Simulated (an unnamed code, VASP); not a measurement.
# GaSb: VASP beside the unnamed code

Aim: how closely do two programs agree when they are given the same cell, functional and k mesh? The cell is taken from a series of runs on this material, whose earlier steps may have relaxed, scaled, displaced or heated it; both programs get it as it stands.

Method: plane waves, with VASP 6.6.1 beside it; PBEsol, in the unnamed code.

## 1. Starting point

The cell holds 16 atoms: 8 Ga and 8 Sb. Cell: a = 8.643 Å, b = 8.643 Å, c = 8.643 Å, α = 60.0°, β = 60.0°, γ = 60.0°. It derives from GaSb, repeated 2×2×2.

As a file:

```xyz
16
Lattice="0.0000 6.1115 6.1115 6.1115 0.0000 6.1115 6.1115 6.1115 0.0000" Properties=species:S:1:pos:R:3 pbc="T T T"
Ga    6.0407    9.1308    3.0968
Ga    3.1402    6.0481    3.0992
Ga    9.1043    9.1296    6.0675
Ga    6.0768    6.1070    6.0729
Ga   12.1022    6.1218    6.1205
Ga    9.1920    9.1933   12.1635
Ga    2.9692    0.0624    2.9882
Ga    6.0610    9.1005    9.1554
Sb    1.5358    1.5035    1.5243
Sb    4.6750    4.5950    1.5346
Sb    4.6000    1.4370    4.6373
Sb    7.6931    4.5461    4.5510
Sb    1.4396    4.6160    4.6107
Sb    4.6350    7.5539    4.6006
Sb    4.5640    4.6724    7.6282
Sb    7.6644    7.6167    7.6439
```

## 2. VASP: single point, PBEsol

With cell and atoms fixed, the geometry can't cause a difference; cores, projectors, grids and the points listed under the comparison can.

Lines of VASP's logs that name or quote its potential files are left out.

INCAR reads:

```
SYSTEM = GaSb
PREC = Accurate
ENCUT = 500
EDIFF = 1E-06
NELM = 120
ISMEAR = 1
SIGMA = 0.2
LREAL = .FALSE.
ALGO = Normal
GGA = PS
NBANDS = 89
LORBIT = 11
LWAVE = .FALSE.
LCHARG = .FALSE.
ISIF = 2
LASPH = .TRUE.
GGA_COMPAT = .FALSE.
EFERMI = MIDGAP
KPAR = 4
```

POSCAR reads:

```
GaSb
1.0
    0.0000000000      6.1115366303      6.1115366303
    6.1115366303      0.0000000000      6.1115366303
    6.1115366303      6.1115366303      0.0000000000
Ga Sb
8 8
Direct
    0.5061688164      0.0005458292      0.9878603636
    0.4914540158      0.0156460149      0.4981630139
    0.4984692170      0.4943238890      0.9953656620
    0.4993026142      0.4943713075      0.4999526821
    0.0114609109      0.9900131200      0.9902130565
    0.9952331748      0.9950200125      0.5090209184
    0.0066617119      0.4822895734      0.0035406952
    0.9977007855      0.5003574762      0.4913737454
    0.1220675725      0.1273525862      0.1239484657
    0.1190103769      0.1320921004      0.6328483014
    0.1206182841      0.6381666475      0.1145126864
    0.1148687649      0.6297955887      0.6289830022
    0.6370854563      0.1173480311      0.1182072107
    0.6151855713      0.1375841004      0.6208212925
    0.6329488902      0.6152116629      0.1315724152
    0.6214601558      0.6292691506      0.6248176268
```

KPOINTS reads:

```
Automatic mesh
0
Gamma
4 4 4
0 0 0
```

The projector-augmented-wave data sets are Ga_d and Sb (PBE family, release 64).

Started as:

```
> mpirun -np 4 vasp_std
```

Numbers of over 12 decimals in the logs are rounded to 6 here.

Output:

```text
[banner, memory and clock lines left out]
running    4 mpi-ranks, on    1 nodes
 distrk:  each k-point on    1 cores,    4 groups
 distr:  one band on    1 cores,    1 groups

 POSCAR found type information on POSCAR GaSb
 POSCAR found :  2 types and      16 ions
|                                                                             |
|               ----> ADVICE to this user running VASP <----                  |
|                                                                             |
|     You enforced a specific xc type in the INCAR file but a different       |
|     [... a line on the potential file left out ...]
|     I HOPE YOU KNOW WHAT YOU ARE DOING!                                     |
|                                                                             |

 LDA part: xc-table for (Slater+PW92), standard interpolation
 POSCAR, INCAR and KPOINTS ok, starting setup
 FFT: planning ... GRIDC
 FFT: planning ... GRID_SOFT
 FFT: planning ... GRID
 WAVECAR not read
 entering main loop
       N       E                     dE             d eps       ncg     rms          rms(c)
DAV:   1     0.133906327393E+04    0.13391E+04   -0.58420E+04  6786   0.201E+03
DAV:   2     0.196242668092E+03   -0.11428E+04   -0.10998E+04  6832   0.572E+02
DAV:   3    -0.451120025716E+02   -0.24135E+03   -0.22674E+03  7775   0.185E+02
DAV:   4    -0.644737783100E+02   -0.19362E+02   -0.18893E+02  7530   0.513E+01
DAV:   5    -0.654409236818E+02   -0.96715E+00   -0.96164E+00  8804   0.122E+01    0.930E+00
DAV:   6    -0.648396756778E+02    0.60125E+00   -0.10770E+00  9234   0.787E+00    0.519E+00
DAV:   7    -0.646318627492E+02    0.20781E+00   -0.53993E-01  7460   0.319E+00    0.927E-01
DAV:   8    -0.646340155193E+02   -0.21528E-02   -0.95147E-02  7248   0.299E+00    0.222E-01
DAV:   9    -0.646364069958E+02   -0.23915E-02   -0.17078E-02  8232   0.128E+00    0.157E-01
DAV:  10    -0.646370362404E+02   -0.62924E-03   -0.30343E-03  7326   0.577E-01    0.630E-02
DAV:  11    -0.646372931620E+02   -0.25692E-03   -0.10901E-03  7264   0.284E-01    0.192E-02
DAV:  12    -0.646373183401E+02   -0.25178E-04   -0.26343E-04  7344   0.185E-01    0.108E-02
DAV:  13    -0.646373323533E+02   -0.14013E-04   -0.11339E-04  8470   0.689E-02    0.576E-03
DAV:  14    -0.646373352801E+02   -0.29269E-05   -0.26195E-05  7080   0.511E-02    0.251E-03
DAV:  15    -0.646373362970E+02   -0.10168E-05   -0.94886E-06  7000   0.216E-02    0.101E-03
DAV:  16    -0.646373363585E+02   -0.61504E-07   -0.84717E-07  4120   0.591E-03
   1 F= -.64637336E+02 E0= -.64639606E+02  d E =0.680791E-02
```

Hardware: 4 MPI ranks of Intel Xeon 6975P-C (Granite Rapids), shared host.

From OUTCAR (step 2):

```text
ion  position               nearest neighbor table
   1  0.506  0.001  0.988-  14 2.59  13 2.67   9 2.71  15 2.72
   2  0.491  0.016  0.498-  14 2.60  10 2.63  13 2.69  16 2.73
   3  0.498  0.494  0.995-  16 2.62  13 2.66  11 2.67  15 2.76
   4  0.499  0.494  0.500-  14 2.52  15 2.60  16 2.70  12 2.71
   5  0.011  0.990  0.990-  11 2.48  10 2.53  13 2.64   9 2.70
   6  0.995  0.995  0.509-  12 2.58  14 2.69  10 2.72   9 2.72
   7  0.007  0.482  0.004-   9 2.50  15 2.64  12 2.65  11 2.70
   8  0.998  0.500  0.491-  10 2.60  16 2.66  11 2.66  12 2.71
   9  0.122  0.127  0.124-   7 2.50   5 2.70   1 2.71   6 2.72
  10  0.119  0.132  0.633-   5 2.53   8 2.60   2 2.63   6 2.72
  11  0.121  0.638  0.115-   5 2.48   8 2.66   3 2.67   7 2.70
  12  0.115  0.630  0.629-   6 2.58   7 2.65   8 2.71   4 2.71
  13  0.637  0.117  0.118-   5 2.64   3 2.66   1 2.67   2 2.69
  14  0.615  0.138  0.621-   4 2.52   1 2.59   2 2.60   6 2.69
  15  0.633  0.615  0.132-   4 2.60   7 2.64   1 2.72   3 2.76
  16  0.621  0.629  0.625-   3 2.62   8 2.66   4 2.70   2 2.73

  LATTYP: Found a face centered cubic cell.
 ALAT       =    12.2230732606

 Subroutine GETGRP returns: Found  1 space group operations
 (whereof  1 operations were pure point group operations)

The static configuration has the point symmetry C_1 .

 Found     36 irreducible k-points:

   k-points           NKPTS =     36   k-points in BZ     NKDIM =     36   number of bands    NBANDS=     89

   dimension x,y,z NGX =    64 NGY =   64 NGZ =   64
   dimension x,y,z NGXF=   128 NGYF=  128 NGZF=  128

   ENCUT  =  500.0 eV  36.75 Ry    6.06 a.u.  15.76 15.76 15.76*2*pi/ulx,y,z

   NELECT =     144.0000    total number of electrons

 k-points in reciprocal lattice and weights: Automatic mesh
   0.00000000  0.00000000  0.00000000       0.016
   0.25000000  0.00000000  0.00000000       0.031
   0.00000000  0.25000000  0.00000000       0.031
   0.00000000  0.00000000  0.25000000       0.031
   0.25000000  0.25000000  0.25000000       0.031
   0.50000000  0.00000000  0.00000000       0.016
   0.00000000  0.50000000  0.00000000       0.016
   0.00000000  0.00000000  0.50000000       0.016
   0.50000000  0.50000000  0.50000000       0.016
[...]
0.25000000 -0.25000000  0.50000000       0.031
   0.50000000  0.25000000 -0.25000000       0.031

 average (electrostatic) potential at core
       1 -65.4742       2 -65.5483       3 -65.4098       4 -65.5124       5 -65.7207
       6 -65.5668       7 -65.5620       8 -65.5455       9 -87.4754      10 -87.5789
      11 -87.5527      12 -87.4352      13 -87.4214      14 -87.5407      15 -87.3396
      16 -87.3534

 E-fermi :   4.8363

 k-point     1 :       0.0000    0.0000    0.0000
  band No.  band energies     occupation
    ...
     68       3.7862      2.00000
     69       3.8227      2.00000
     70       4.6118      2.06725
     71       4.7560      1.62302
     72       4.7779      1.47163
     73       4.9103      0.41926
     74       4.9835      0.05657
     75       5.0591     -0.06653
     76       5.1573     -0.04567
     77       5.2296     -0.01781
    ...

 k-point     2 :       0.2500    0.0000    0.0000
  band No.  band energies     occupation
    ...
     68       3.3476      2.00000
     69       3.6056      2.00000
     70       3.8777      2.00000
     71       4.4090      2.01002
     72       4.6342      2.05237
     73       5.1414     -0.05302
     74       5.6169     -0.00000
     75       5.7331     -0.00000
     76       5.8534     -0.00000
     77       5.9146     -0.00000
    ...

 k-point     3 :       0.0000    0.2500    0.0000
  band No.  band energies     occupation
    ...
     68       3.4469      2.00000
     69       3.6710      2.00000
     70       3.8259      2.00000
     71       4.4972      2.03747
     72       4.6649      2.00643
     73       5.2996     -0.00506
     74       5.7324     -0.00000
     75       5.8099     -0.00000
     76       5.8505     -0.00000
     77       6.0131     -0.00000
    ...

  Total        0.9463428      1.2888768      1.4632639     -1.6881404     -3.8753483      0.8420519
  in kB        3.3210684      4.5231473      5.1351363     -5.9243118    -13.6000364      2.9550727
  external PRESSURE =       4.3264507 kB  Pullay stress =       0.0000000 kB

  energy-cutoff  :      500.00
  volume of cell :      456.54
      direct lattice vectors                 reciprocal lattice vectors
     0.000000000  6.111536630  6.111536630    -0.081812485  0.081812485  0.081812485
     6.111536630  0.000000000  6.111536630     0.081812485 -0.081812485  0.081812485
     6.111536630  6.111536630  0.000000000     0.081812485  0.081812485 -0.081812485

 POSITION                                       TOTAL-FORCE (eV/Angst)
 -----------------------------------------------------------------------------------
      6.04068      9.13081      3.09681         0.319682      0.410342     -0.543504
      3.14016      6.04808      3.09916        -0.690726      0.046830     -0.240394
      9.10429      9.12963      6.06749         0.331442      0.465340      0.238477
      6.07685      6.10699      6.07287         1.056015     -0.450945      0.475185
     12.10222      6.12177      6.12055         1.366635     -0.113040      0.380181
      9.19200      9.19330     12.16351         0.281763     -0.361978      0.523930
      2.96917      0.06235      2.98824         0.726367     -0.599525      0.682759
      6.06100      9.10053      9.15544         0.582440     -0.078417      0.309065
      1.53584      1.50354      1.52434        -0.714782      0.960554     -0.619255
      4.67496      4.59501      1.53462        -0.909758     -0.664437      0.152783
      4.60003      1.43701      4.63734        -1.011672      0.947457     -0.911680
      7.69307      4.54608      4.55104        -0.707910      0.256809     -0.209374
      1.43960      4.61600      4.61075         0.325746     -0.274171     -0.236341
      4.63502      7.55390      4.60058        -0.657471      0.707124     -0.127274
      4.56400      4.67240      7.62818        -0.243220     -0.890749     -0.005710
      7.66440      7.61667      7.64388        -0.054551     -0.361195      0.131152
 -----------------------------------------------------------------------------------
    total drift:                                0.000415     -0.001340     -0.000628

  FREE ENERGIE OF THE ION-ELECTRON SYSTEM (eV)
  ---------------------------------------------------
  free  energy   TOTEN  =       -64.6373363585 eV

  energy  without entropy=      -64.6441442686  energy(sigma->0) =      -64.63960566

 total charge
# of ion       s       p       d       tot
------------------------------------------
    1        0.911   0.745   9.960  11.615
    2        0.911   0.754   9.962  11.627
    3        0.911   0.742   9.960  11.613
    4        0.911   0.788   9.966  11.666
    5        0.914   0.831   9.973  11.718
    6        0.912   0.742   9.960  11.615
    7        0.912   0.795   9.968  11.675
    8        0.911   0.756   9.962  11.628
    9        1.132   1.337   0.027   2.497
   10        1.130   1.356   0.030   2.516
   11        1.130   1.352   0.029   2.512
   12        1.132   1.330   0.027   2.489
   13        1.133   1.326   0.026   2.486
   14        1.129   1.369   0.032   2.529
   15        1.133   1.322   0.026   2.481
   16        1.133   1.324   0.026   2.484
--------------------------------------------------
tot         16.346  16.870  79.933 113.149

[... 3 further parts left out ...]
```

Methfessel-Paxton smearing is not meant for a cell with a gap.

(Continued in part 2 of 2.)

[Lines on the potential files, build, host, timing and source positions are cut from VASP's logs without a mark.]

[Logs are printed without paths, hosts, clocks, repeated set-up lines and the standing remarks that a program may print on its own settings, such as how far it seeks lower states.]

[Hosts, paths, dates, database ids (printed as entryN), source tags and the programs' standing remarks are cut or masked in the printed files.]

[VASP runs that did not converge can be left out without a line of their own.]
